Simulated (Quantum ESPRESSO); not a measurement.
# YS (Fm-3m) in Quantum ESPRESSO: reference runs

Aim: a first look at YS with PBEsol, on the cell as given and on a disturbed one.

Program: Quantum ESPRESSO 7.5. These are calculated values, not measurements. Logs are shortened: lines on timing, memory, paths and dates and some standing lists are left out, and cuts for length are marked.

**1. Starting point**

It takes space group Fm-3m (No. 225, cubic). The conventional cell has a = 5.487 Å, b = 5.487 Å, c = 5.487 Å, α = 90.00°, β = 90.00°, γ = 90.00°. Around Y (site symmetry m-3m) lie 6 S at 2.74 Å. S (site symmetry m-3m) is surrounded by 6 Y at 2.74 Å.

**2. Single point, PBEsol**

pw.in reads:

```
&CONTROL
  calculation = 'scf'
  prefix = 'pwscf'
  outdir = './tmp'
  pseudo_dir = './pseudo'
  tprnfor = .true.
  tstress = .true.
  disk_io = 'low'
/
&SYSTEM
  ibrav = 0
  nat = 2
  ntyp = 2
  ecutwfc = 45
  ecutrho = 360
  nbnd = 15
  occupations = 'smearing'
  smearing = 'fd'
  degauss = 0.00367493
/
&ELECTRONS
  conv_thr = 4d-10
  electron_maxstep = 120
  mixing_beta = 0.5
/
ATOMIC_SPECIES
Y     88.9058 y_pbesol_v1.4.uspp.F.UPF
S     32.0600 s_pbesol_v1.4.uspp.F.UPF
CELL_PARAMETERS angstrom
   0.0000000000    2.7436500000    2.7436500000
   2.7436500000    0.0000000000    2.7436500000
   2.7436500000    2.7436500000    0.0000000000
ATOMIC_POSITIONS crystal
Y      0.5000000000    0.5000000000    0.5000000000
S      0.0000000000    0.0000000000    0.0000000000
K_POINTS automatic
8 8 8 0 0 0
```

pp_density.in reads:

```
&INPUTPP
  prefix = 'pwscf'
  outdir = './tmp'
  filplot = 'density.dat'
  plot_num = 0
/
&PLOT
  nfile = 1
  filepp(1) = 'density.dat'
  iflag = 3
  output_format = 6
  fileout = 'density.cube'
/
```

pp_potential.in reads:

```
&INPUTPP
  prefix = 'pwscf'
  outdir = './tmp'
  filplot = 'potential.dat'
  plot_num = 11
/
&PLOT
  nfile = 1
  filepp(1) = 'potential.dat'
  iflag = 3
  output_format = 6
  fileout = 'potential.cube'
/
```

Potentials or basis: GBRV 1.5 PBEsol.

Run with:

```bash
OMP_NUM_THREADS=1 mpirun -n 2 pw.x -nk 2 -in pw.in > pw.out
OMP_NUM_THREADS=1 mpirun -n 1 pp.x -in pp_density.in > pp_density.out
OMP_NUM_THREADS=1 mpirun -n 1 pp.x -in pp_potential.in > pp_potential.out
```

pw.out:

```text
This program is part of the open-source Quantum ESPRESSO suite
     for quantum simulation of materials; please cite
         "P. Giannozzi et al., J. Phys.:Condens. Matter 21 395502 (2009);
         "P. Giannozzi et al., J. Phys.:Condens. Matter 29 465901 (2017);
         "P. Giannozzi et al., J. Chem. Phys. 152 154105 (2020);
     in publications or presentations arising from this work. More details at

     Message from routine setup:
     using ibrav=0 with symmetry is DISCOURAGED, use correct ibrav instead

     K-points division:     npool     =       2
     Subspace diagonalization in iterative solution of the eigenvalue problem:
     a serial algorithm will be used

     G-vector sticks info
     --------------------
     sticks:   dense  smooth     PW     G-vecs:    dense   smooth      PW
     Sum        1345     673    211                32311    11311    1989

     Using Slab Decomposition

     bravais-lattice index     =            0
     lattice parameter (alat)  =       7.3323  a.u.
     unit-cell volume          =     278.7486 (a.u.)^3
     number of atoms/cell      =            2
     number of atomic types    =            2
     number of electrons       =        17.00
     number of Kohn-Sham states=           15
     kinetic-energy cutoff     =      45.0000  Ry
     charge density cutoff     =     360.0000  Ry
     scf convergence threshold =      4.0E-10
     mixing beta               =       0.5000
     number of iterations used =            8  plain     mixing
     Exchange-correlation= SLA  PW   PSX  PSC
                           (   1   4  10   8   0   0   0)

     celldm(1)=   7.332340  celldm(2)=   0.000000  celldm(3)=   0.000000
     celldm(4)=   0.000000  celldm(5)=   0.000000  celldm(6)=   0.000000

     crystal axes: (cart. coord. in units of alat)
               a(1) = (   0.000000   0.707107   0.707107 )
               a(2) = (   0.707107   0.000000   0.707107 )
               a(3) = (   0.707107   0.707107   0.000000 )

     reciprocal axes: (cart. coord. in units 2 pi/alat)
               b(1) = ( -0.707107  0.707107  0.707107 )
               b(2) = (  0.707107 -0.707107  0.707107 )
               b(3) = (  0.707107  0.707107 -0.707107 )

     PseudoPot. # 1 for Y  read from file:
     y_pbesol_v1.4.uspp.F.UPF
     Pseudo is Ultrasoft + core correction, Zval = 11.0
     Generated by new atomic code, or converted to UPF format
     Using radial grid of  885 points,  6 beta functions with:
                l(1) =   0
                l(2) =   0
                l(3) =   1
                l(4) =   1
                l(5) =   2
                l(6) =   2
     Q(r) pseudized with  8 coefficients,  rinner =    1.200   1.200   1.200
                                                       1.200   1.200

     PseudoPot. # 2 for S  read from file:
     s_pbesol_v1.4.uspp.F.UPF
     Pseudo is Ultrasoft + core correction, Zval =  6.0
     Generated by new atomic code, or converted to UPF format
     Using radial grid of  907 points,  6 beta functions with:
                l(1) =   0
                l(2) =   0
                l(3) =   1
                l(4) =   1
                l(5) =   2
                l(6) =   2
     Q(r) pseudized with  8 coefficients,  rinner =    1.300   1.300   1.300
                                                       1.300   1.300

     atomic species   valence    mass     pseudopotential
     Y                11.00    88.90580     Y ( 1.00)
     S                 6.00    32.06000     S ( 1.00)

     48 Sym. Ops., with inversion, found

   Cartesian axes

     site n.     atom                  positions (alat units)
         1        Y      tau(   1) = (   0.7071068   0.7071068   0.7071068  )
         2        S      tau(   2) = (   0.0000000   0.0000000   0.0000000  )

     number of k points=    29  Fermi-Dirac smearing, width (Ry)=  0.0037
                       cart. coord. in units 2pi/alat
        k(    1) = (   0.0000000   0.0000000   0.0000000), wk =   0.0039062
        k(    2) = (   0.0883883   0.0883883  -0.0883883), wk =   0.0312500
        k(    3) = (   0.1767767   0.1767767  -0.1767767), wk =   0.0312500
        k(    4) = (   0.2651650   0.2651650  -0.2651650), wk =   0.0312500
        k(    5) = (  -0.3535534  -0.3535534   0.3535534), wk =   0.0156250
        k(    6) = (   0.1767767   0.0000000   0.0000000), wk =   0.0234375
[... 21 lines left out ...]
        k(   28) = (  -0.7071068   0.1767767  -0.0000000), wk =   0.0468750
        k(   29) = (  -0.7071068   0.3535534   0.0000000), wk =   0.0234375

     Dense  grid:    32311 G-vectors     FFT dimensions: (  45,  45,  45)

     Smooth grid:    11311 G-vectors     FFT dimensions: (  32,  32,  32)

     Check: negative core charge=   -0.000001

     Initial potential from superposition of free atoms

     starting charge      16.9958, renormalised to      17.0000
     Starting wfcs are   17 randomized atomic wfcs

     Self-consistent Calculation

     iteration #  1     ecut=    45.00 Ry     beta= 0.50
     Davidson diagonalization with overlap
     ethr =  1.00E-02,  avg # of iterations =  4.5

     Threshold (ethr) on eigenvalues was too large:
     Diagonalizing with lowered threshold

     Davidson diagonalization with overlap
     ethr =  2.29E-04,  avg # of iterations =  4.3

     total energy              =    -116.97056769 Ry
     estimated scf accuracy    <       0.04406169 Ry
[... 64 lines left out ...]
     iteration # 11     ecut=    45.00 Ry     beta= 0.50
     Davidson diagonalization with overlap
     ethr =  3.81E-12,  avg # of iterations =  2.0

     End of self-consistent calculation

          k = 0.0000 0.0000 0.0000 (  1411 PWs)   bands (ev):

   -30.7783 -10.7396 -10.7396 -10.7396  -2.6027   9.0897   9.0897   9.0897
    12.2807  12.2807  12.2807  13.1224  13.1224  13.7404  19.2440
[... 93 lines left out ...]
   -30.7398 -11.0077 -10.9749 -10.8336  -1.7115   6.8881   7.0793   7.7683
    11.8706  15.4544  15.6148  15.8929  16.1098  17.6124  19.6966

          k =-0.7071 0.0000 0.0000 (  1428 PWs)   bands (ev):

   -30.7391 -11.0629 -10.8671 -10.8671  -1.9730   6.9573   8.3791   8.3791
    10.1113  14.3771  15.6563  16.3211  16.3211  16.5726  19.9648

          k = 0.3536 0.1768 0.0000 (  1411 PWs)   bands (ev):
[... 26 lines left out ...]
   -30.7417 -11.0325 -10.9422 -10.8267  -1.5992   6.3836   7.3306   7.4101
    13.4718  13.6951  15.3139  15.7770  16.9472  18.9081  20.1193

          k =-0.7071 0.1768-0.0000 (  1424 PWs)   bands (ev):

   -30.7390 -11.0346 -10.8961 -10.8830  -1.8366   7.0180   7.6359   7.8262
    11.2262  14.9071  15.4377  16.1689  16.3311  17.1179  19.9009

          k =-0.7071 0.3536 0.0000 (  1424 PWs)   bands (ev):

   -30.7389 -10.9658 -10.9658 -10.8988  -1.6926   7.0240   7.2696   7.2696
    13.3170  13.3170  15.2591  15.9005  16.3412  20.1591  20.7890

     the Fermi energy is    12.4681 ev

!    total energy              =    -116.98203254 Ry
     estimated scf accuracy    <          1.8E-11 Ry
     smearing contrib. (-TS)   =      -0.00069384 Ry
     internal energy E=F+TS    =    -116.98133870 Ry

     The total energy is F=E-TS. E is the sum of the following terms:
     one-electron contribution =     -11.05274862 Ry
     hartree contribution      =      13.14486417 Ry
     xc contribution           =     -35.78413725 Ry
     ewald contribution        =     -83.28931699 Ry

     convergence has been achieved in  11 iterations

     Forces acting on atoms (cartesian axes, Ry/au):

     atom    1 type  1   force =    -0.00000000   -0.00000000    0.00000000
     atom    2 type  2   force =     0.00000000   -0.00000000   -0.00000000

     Total force =     0.000000     Total SCF correction =     0.000000

     Computing stress (Cartesian axis) and pressure

          total   stress  (Ry/bohr**3)                   (kbar)     P=      -15.20
  -0.00010333   0.00000000   0.00000000          -15.20        0.00        0.00
   0.00000000  -0.00010333   0.00000000            0.00      -15.20        0.00
   0.00000000   0.00000000  -0.00010333            0.00        0.00      -15.20

=------------------------------------------------------------------------------=
   JOB DONE.
=------------------------------------------------------------------------------=
```

Wall time 12 s (2 MPI ranks of Arm Neoverse V2, shared host); peak memory 0.22 GiB.

What came out:

```yaml
Free_energy: -1591.6216 eV
Pressure: -1.5 GPa
Band_gap_on_the_k_mesh: none (metal or under the smearing width)
```

**3. Single point, PBEsol (atoms moved at random, drawn with an rms of 0.05 Å)**

Edit pw.in of step 2 so:

```diff
@@ -7,3 +7,3 @@
   tstress = .true.
-  disk_io = 'low'
+  disk_io = 'nowf'
 /
@@ -33,4 +33,4 @@
 ATOMIC_POSITIONS crystal
-Y      0.5000000000    0.5000000000    0.5000000000
-S      0.0000000000    0.0000000000    0.0000000000
+Y      0.4979450000    0.5009030000    0.4903170000
+S     -0.0098570000    0.0101250000    0.0042890000
 K_POINTS automatic
```

Potentials or basis: GBRV 1.5 PBEsol.

Run with:

```bash
OMP_NUM_THREADS=1 mpirun -n 2 pw.x -nk 2 -in pw.in > pw.out
```

Run time: 39 s. Hardware: 2 MPI ranks of Arm Neoverse V2, shared host; peak memory 0.28 GiB.

It converged, with:

```yaml
Free_energy: -1591.6056 eV
Pressure: -1.3 GPa
Largest_force: 0.486 eV/Å
Band_gap_on_the_k_mesh: none (metal or under the smearing width)
```

Forces on the atoms (eV/Å):
```
Y    0.469  0.123  0.028
S   -0.469 -0.123 -0.028
```

Stress tensor (GPa, compression positive):
```
-0.95 -0.03 -0.01
-0.03 -1.49  0.00
-0.01  0.00 -1.53
```

Levels at points of the mesh, in eV from the Fermi level:
| k point | band 5 | band 6 | band 7 | band 8 | band 9 | band 10 | band 11 | band 12 |
| --- | --- | --- | --- | --- | --- | --- | --- | --- |
| (0.00, 0.00, 0.00) | -15.06 | -3.40 | -3.39 | -3.39 | -0.18 | -0.16 | -0.16 | 0.67 |
| (0.00, 0.00, -0.50) | -13.75 | -7.11 | -5.24 | -5.23 | 1.98 | 2.72 | 2.81 | 2.82 |
| (0.00, -0.50, -0.50) | -14.43 | -5.50 | -4.09 | -4.08 | -2.35 | 1.92 | 3.19 | 3.86 |
| (0.50, 0.50, 0.50) | -13.75 | -7.11 | -5.24 | -5.23 | 1.98 | 2.73 | 2.81 | 2.82 |
| (-0.50, 0.00, 0.00) | -13.75 | -7.11 | -5.23 | -5.23 | 1.97 | 2.71 | 2.81 | 2.82 |
| (0.00, -0.50, 0.00) | -13.75 | -7.11 | -5.23 | -5.23 | 1.97 | 2.71 | 2.81 | 2.82 |
| (-0.50, 0.00, -0.50) | -14.43 | -5.51 | -4.12 | -4.09 | -2.31 | 1.93 | 3.18 | 3.86 |
| (-0.50, -0.50, 0.00) | -14.43 | -5.51 | -4.12 | -4.09 | -2.30 | 1.93 | 3.18 | 3.86 |
